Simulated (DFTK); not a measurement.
# SiC (Moissanite 3C) (F-43m) in DFTK: notebook

One crystal, SiC (Moissanite 3C), is run at these levels: PBE; tasks: band structure.

All numbers are computed with DFTK 0.8.2; they aren't measurements. Logs are shortened: lines on timing, memory, paths and dates and some standing lists are left out, and cuts for length are marked.

### Step 1. The undisturbed crystal

The structure is cubic, space group F-43m (No. 216). The conventional cell has a = 4.358 Å, b = 4.358 Å, c = 4.358 Å, α = 90.00°, β = 90.00°, γ = 90.00°. Si (site symmetry -43m) has 4 C at 1.89 Å as nearest neighbours. Around C (site symmetry -43m) lie 4 Si at 1.89 Å.

### Step 2. Band structure, PBE, 9.93 Å³/atom (strain = -0.04)

The input, run.jl:

```julia
using DFTK
using PseudoPotentialData
using Unitful, UnitfulAtomic
using LinearAlgebra, Printf
include("save.jl")
disable_threading()

# lattice vectors are the columns
lattice = austrip(1u"Å") * [           0.0          2.179          2.179;
                    2.179            0.0          2.179;
                  2.09184        2.09184            0.0]
symbols   = [:Si, :C]
positions = [[0.0, 0.0, 0.0],
             [0.75, 0.75, 0.75]]
pseudopotentials = PseudoFamily("dojo.nc.sr.pbe.v0_4_1.standard.upf")
elements = Dict(s => ElementPsp(s, pseudopotentials) for s in unique(symbols))
atoms    = [elements[s] for s in symbols]

build_model(lattice, positions; symmetries=true) =
    model_DFT(lattice, atoms, positions;
              functionals=PBE(),
              temperature=austrip(0.05u"eV"),
              smearing=Smearing.FermiDirac(),
              symmetries)
Ecut  = 41.0  # hartree
kgrid = [7, 7, 7]
tol   = 1e-6
to_GPa = ustrip(uconvert(u"GPa", 1u"hartree/bohr^3"))

model = build_model(lattice, positions)
basis = PlaneWaveBasis(model; Ecut, kgrid)
display(basis)
scfres = self_consistent_field(basis;
                               tol,
                               nbandsalg=AdaptiveBands(model; n_bands_converge=9))
display(scfres.energies)
@printf "Fermi level: %.6f eV\n" ustrip(auconvert(u"eV", something(scfres.εF, NaN)))
forces = compute_forces_cart(scfres)
println("Forces (eV/Å)")
for (s, f) in zip(symbols, forces)
    @printf "%-3s %12.6f %12.6f %12.6f\n" s ustrip.(auconvert.(u"eV/Å", f))...
end
stress = compute_stresses_cart(scfres)
println("Stress (GPa)")
display(round.(stress * to_GPa; digits=4))
println("Levels at the first k-point (eV): ", round.(ustrip.(auconvert.(u"eV", scfres.eigenvalues[1][1:scfres.n_bands_converge])); digits=4))
save_scf!(scfres; forces, stress)

points = Dict("G" => [0.0, 0.0, 0.0], "N" => [0.0, 0.0, 0.5], "P" => [-0.25, 0.25, 0.5], "S" => [0.3856336806, 0.3856336806, 0.7712673611], "S1" => [-0.3856336806, -0.3856336806, 0.2287326389], "X" => [0.0, 0.5, 0.5], "Y" => [0.2712673611, 0.5, 0.7712673611], "Y1" => [-0.5, -0.2712673611, 0.2287326389], "Z" => [-0.5, -0.5, 0.0])
segments = [("G", "X", 6), ("X", "Y", 3), ("Y", "S", 3), ("S", "G", 7), ("G", "Z", 6), ("Z", "S1", 3), ("S1", "N", 4), ("N", "P", 4), ("P", "Y1", 5), ("Y1", "Z", 3), ("X", "P", 3)]
kcoords = vcat([[points[a] + t * (points[b] - points[a]) for t in range(0, 1, n)] for (a, b, n) in segments]...)
bands = compute_bands(scfres, ExplicitKpoints(kcoords); n_bands=11, tol=1e-5)
for (k, ε) in zip(bands.basis.kpoints, bands.eigenvalues)
    @printf "%d %8.4f %8.4f %8.4f " k.spin k.coordinate...
    println(join([@sprintf("%9.4f", e) for e in ustrip.(auconvert.(u"eV", ε .- scfres.εF))]))
end
results["band_energies"] = rows(bands.eigenvalues); results["band_kpoints"] = rows(kcoords)
```

Potentials or basis: dojo.nc.sr.pbe.v0_4_1.standard.upf (PBE).

Started as:

```
julia --threads=1 run.jl  # save.jl only writes the numbers to a file and isn't shown; printed stress counts tension as positive; times include loading and compiling
```

The log of the run:

```text
PlaneWaveBasis discretization:

    Ecut                 : 41.0 Ha
    fft_size             : (36, 36, 36), 46656 total points
    kgrid                : MonkhorstPack([7, 7, 7])
    num.   red. kpoints  : 343
    num. irred. kpoints  : 58

    Discretized Model(gga_x_pbe+gga_c_pbe, 3D):
        lattice (in Bohr)    : [0         , 4.11771   , 4.11771   ]
                               [4.11771   , 0         , 4.11771   ]
                               [3.953     , 3.953     , 0         ]
        unit cell volume     : 134.05 Bohr³

        atoms                : CSi
        pseudopot. family    : PseudoFamily("dojo.nc.sr.pbe.v0_4_1.standard.upf")

        num. electrons       : 8
        spin polarization    : none
        temperature          : 0.0018375 Ha
        smearing             : DFTK.Smearing.FermiDirac()

        terms                : Kinetic()
                               AtomicLocal()
                               AtomicNonlocal()
                               Ewald(nothing)
                               PspCorrection()
                               Hartree()
                               Xc(gga_x_pbe, gga_c_pbe)
                               Entropy()
n     Energy            log10(ΔE)   log10(Δρ)   Diag   Δtime
---   ---------------   ---------   ---------   ----   ------
  1   -10.17914702684                   -0.57    5.1    3.18s
  2   -10.26328037969       -1.08       -1.16    2.3    2.04s
  3   -10.26754119819       -2.37       -1.77    2.0    1.31s
  4   -10.26766367169       -3.91       -2.49    2.0    1.77s
  5   -10.26767865152       -4.82       -3.66    2.0    1.77s
  6   -10.26767876626       -6.94       -4.08    3.1    1.95s
  7   -10.26767876804       -8.75       -4.81    1.8    1.06s
  8   -10.26767876814      -10.00       -5.90    2.6    1.96s
  9   -10.26767876814      -11.46       -6.66    3.2    2.03s
Energy breakdown (in Ha):
    Kinetic             5.9891888
    AtomicLocal         -4.0550734
    AtomicNonlocal      0.2535540
    Ewald               -10.6116936
    PspCorrection       0.8150154
    Hartree             1.1509952
    Xc                  -3.8096652
    Entropy             -0.0000000

    total               -10.267678768140
Fermi level: 8.021983 eV
Forces (eV/Å)
Si     -0.000000    -0.000000    -0.000000
C      -0.000000    -0.000000    -0.000000
Stress (GPa)
3×3 StaticArraysCore.SMatrix{3, 3, Float64, 9} with indices SOneTo(3)×SOneTo(3):
 -9.8127   0.0      -0.0
  0.0     -9.8127   -0.0
 -0.0     -0.0     -19.3848
Levels at the first k-point (eV): [-8.486, 7.1664, 7.1664, 7.4283, 13.9455, 14.7804, 14.8913, 14.8913, 21.3922]
1   0.0000   0.0000   0.0000  -16.5080  -0.8556  -0.8556  -0.5937   5.9235   6.7585   6.8693   6.8693  13.3703  14.5401  16.3044
1   0.0000   0.1000   0.1000  -16.2459  -1.5954  -1.3028  -1.0792   6.0097   6.7279   7.3405   7.7281  11.1642  14.4649  16.8497
1   0.0000   0.2000   0.2000  -15.4697  -3.2489  -2.2339  -2.0756   4.3975   6.6434   8.8366   9.5894  10.1267  15.3389  18.4586
1   0.0000   0.3000   0.3000  -14.2171  -5.2882  -3.1191  -3.0127   2.5007   5.1832  10.6345  11.7268  11.8507  16.7794  20.8484
1   0.0000   0.4000   0.4000  -12.6049  -7.4660  -3.7104  -3.6372   1.1514   4.2551  12.2973  13.5570  13.5911  18.5846  21.8859
1   0.0000   0.5000   0.5000  -11.4029  -8.8818  -3.9150  -3.8540   0.6901   3.9508  13.0899  14.2674  14.4069  19.7834  21.3276
[... 39 lines left out ...]
1  -0.1250   0.3750   0.5000  -11.2642  -8.5251  -4.9237  -4.8843   2.6001   5.7865  12.3162  13.0249  13.3668  17.5904  20.5835
1  -0.2500   0.2500   0.5000  -11.1082  -7.9536  -6.0051  -5.6404   4.9085   9.4795   9.7060   9.7286  13.4321  16.5995  20.3428
```

Run time: 58 s. Hardware: 1 thread of AMD EPYC 9R45 (Zen 5), shared host; peak memory 1.6 GiB.

Results:

```yaml
Free_energy: -279.3978 eV
Pressure: 13.0 GPa
Band_gap_on_the_k_mesh: 1.19 eV, indirect (least direct gap 4.67 eV)
Band_gap_along_the_path: 0.90 eV, indirect (least direct gap 4.54 eV)
```

Caveat: the mesh misses the band edges, which the band path finds closer together.

### Step 3. Band structure, PBE, 10.14 Å³/atom (strain = -0.02)

run.jl, as its differences from that of step 2:

```diff
@@ -10,3 +10,3 @@
                     2.179            0.0          2.179;
-                  2.09184        2.09184            0.0]
+                  2.13542        2.13542            0.0]
 symbols   = [:Si, :C]
@@ -48,4 +48,4 @@
 
-points = Dict("G" => [0.0, 0.0, 0.0], "N" => [0.0, 0.0, 0.5], "P" => [-0.25, 0.25, 0.5], "S" => [0.3856336806, 0.3856336806, 0.7712673611], "S1" => [-0.3856336806, -0.3856336806, 0.2287326389], "X" => [0.0, 0.5, 0.5], "Y" => [0.2712673611, 0.5, 0.7712673611], "Y1" => [-0.5, -0.2712673611, 0.2287326389], "Z" => [-0.5, -0.5, 0.0])
-segments = [("G", "X", 6), ("X", "Y", 3), ("Y", "S", 3), ("S", "G", 7), ("G", "Z", 6), ("Z", "S1", 3), ("S1", "N", 4), ("N", "P", 4), ("P", "Y1", 5), ("Y1", "Z", 3), ("X", "P", 3)]
+points = Dict("G" => [0.0, 0.0, 0.0], "N" => [0.0, 0.0, 0.5], "P" => [-0.25, 0.25, 0.5], "S" => [0.3801541025, 0.3801541025, 0.7603082049], "S1" => [-0.3801541025, -0.3801541025, 0.2396917951], "X" => [0.0, 0.5, 0.5], "Y" => [0.2603082049, 0.5, 0.7603082049], "Y1" => [-0.5, -0.2603082049, 0.2396917951], "Z" => [-0.5, -0.5, 0.0])
+segments = [("G", "X", 6), ("X", "Y", 3), ("Y", "S", 3), ("S", "G", 7), ("G", "Z", 6), ("Z", "S1", 3), ("S1", "N", 4), ("N", "P", 4), ("P", "Y1", 4), ("Y1", "Z", 3), ("X", "P", 3)]
 kcoords = vcat([[points[a] + t * (points[b] - points[a]) for t in range(0, 1, n)] for (a, b, n) in segments]...)
```

Potentials or basis: dojo.nc.sr.pbe.v0_4_1.standard.upf (PBE).

Started as:

```
julia --threads=1 run.jl  # save.jl only writes the numbers to a file and isn't shown; printed stress counts tension as positive; times include loading and compiling
```

Wall time 59 s (1 thread of AMD EPYC 9R45 (Zen 5), shared host); peak memory 1.6 GiB.

The run converged. Its results:

* Free energy: -279.4375 eV
* Pressure: 7.9 GPa
* Band gap on the k mesh: 1.39 eV, indirect (least direct gap 4.68 eV)
* Band gap along the path: 1.13 eV, indirect (least direct gap 4.55 eV)

Caveat: the mesh misses the band edges, which the band path finds closer together.

### Step 4. The reference run

An earlier run on the cell as given: functional PBEsol; potentials or basis dojo.nc.sr.pbesol.v0_4_1.standard.upf (PBEsol); cutoff 1116 eV; k mesh 10 × 10 × 10; occupations fermi-dirac, width 0.05 eV; no spin polarisation.

- Pressure: -0.1 GPa
- Band gap on the k mesh: 1.24 eV, indirect (least direct gap 4.46 eV)
